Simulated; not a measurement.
## Debugging a calculation of Al2Ru

Someone meant to compute Al2Ru with PBE, plane waves and PAW and wrote this input.

```yaml
crystal:
  lattice:
    - [-1.56042162, 1.56042162, 4.22180559]
    - [1.56042162, -1.56042162, 4.22180559]
    - [1.56042162, 1.56042162, -4.22180559]
  atoms:
    - { symbol: Al, position: [0.65920219, 0.65920219, 0.0] }
    - { symbol: Al, position: [0.34079781, 0.34079781, 0.0] }
    - { symbol: Ru, position: [0.0, 0.0, 0.0] }
basis:
  ecutwfc: 130
kpoints:
  mp_grid: { grid: [18, 18, 18] }
hamiltonian:
  xc: pbe
scf:
  occupations: { method: gaussian, width: 0.1 }
  max_iter: 81
output:
  forces: true
  stress: true
  eigenvalues: true
```

Command:

```bash
dft run input.yaml --threads 1 --pin off --max-ram 2560MiB --backend cpu --events-out ev --progress --plain --runs-dir out
```

The program printed (HF is the Harris–Foulkes energy, dr2 the density residual in eV):

```text
Pseudopotential: Al, paw, valence charge 3, recommended cutoff 420 eV (normal)
Pseudopotential: Ru, paw, valence charge 16, recommended cutoff 420 eV (normal)
Crystal: 3 atoms, lattice volume = 41.119 Å³
Basis set: ecut = 130 eV, 139 PW (Γ), FFT grids on a1+a3, a2+a3, a3, exchange–correlation on 30×30×36 points (8 copies of the dense FFT grid, shifted against one another)
Bands: 15, of which v1, the nominal top of the filled ones, is band 11 counted from 1 (10 counted from 0)
Symmetry: 16 space group operations
Space group: I4/mmm (ITA 139), of the structure as read, at distance tolerance 3.5e-5 Å
k-points: 480 of 5832
Initial density: superposition of atomic densities, corrected by the library's trained network
SCF iter   1: HF=-6895.698152 eV  Δρ=3.96e-1  dr2=7.02e1
SCF iter   2: HF=-6881.145280 eV  Δρ=2.64e-1  dr2=3.22e1
SCF iter   3: HF=-6869.860932 eV  Δρ=2.59e-2  dr2=2.48e-1
SCF iter   4: HF=-6869.842872 eV  Δρ=5.59e-3  dr2=7.29e-3
SCF iter   5: HF=-6869.843573 eV  Δρ=1.38e-3  dr2=6.96e-4
SCF iter   6: HF=-6869.843388 eV  Δρ=1.77e-4  dr2=1.29e-5
SCF iter   7: HF=-6869.843106 eV  Δρ=3.25e-5  dr2=4.69e-7
SCF iter   8: F=-6869.843106 eV  HF=-6869.843106 eV  Δρ=1.03e-5  dr2=6.56e-8
SCF 1 converged in 8 iterations: F = -6869.843106 eV  dr2 = 6.56e-8
SCF converged after 8 iterations
Free energy (F): -6869.843106 eV
E sigma→0 (E₀):  -6869.840930 eV
Entropy (-TS):   -0.004352 eV (-1.451 meV/atom)
Fermi energy:    14.726864 eV
--- Forces (eV/Å), atoms counted from 1 ---
  atom   1  Al     0.00000000     0.00000000     0.68258815
  atom   2  Al     0.00000000    -0.00000000    -0.68258815
  atom   3  Ru     0.00000000     0.00000000    -0.00000000
--- Stress (GPa, compression-positive) ---
       -1.463934       0.000000      -0.000000
        0.000000      -1.463934      -0.000000
       -0.000000      -0.000000       7.984834
  P = ⅓ Tr σ = 1.6857 GPa (16.857 kbar)
```

Question: Which fault does the input hold?
A. A cutoff far under the potentials' need
B. An SCF threshold too tight for the iterations allowed
C. Too few SCF iterations allowed
D. A charge on a gapped cell under fixed occupations
E. Spin-orbit coupling without non-collinear spin

Answer: A. The plane waves can't represent the pseudo-wavefunctions. The cure is the recommended cutoff.

Fix (which also takes the iteration limit of the reference run):

```diff
 basis:
-  ecutwfc: 130
+  ecutwfc: 420
 scf:
-  max_iter: 81
```

The mended run converges, with a pressure of 3.99 GPa, a largest force of 0.052 eV/Å. The faulty run's energy lay 28.61 eV per atom higher.

The mended run took 20 s on 1 thread of Intel(R) Xeon(R) Processor @ 2.70GHz (shared host), peak memory 0.55 GiB.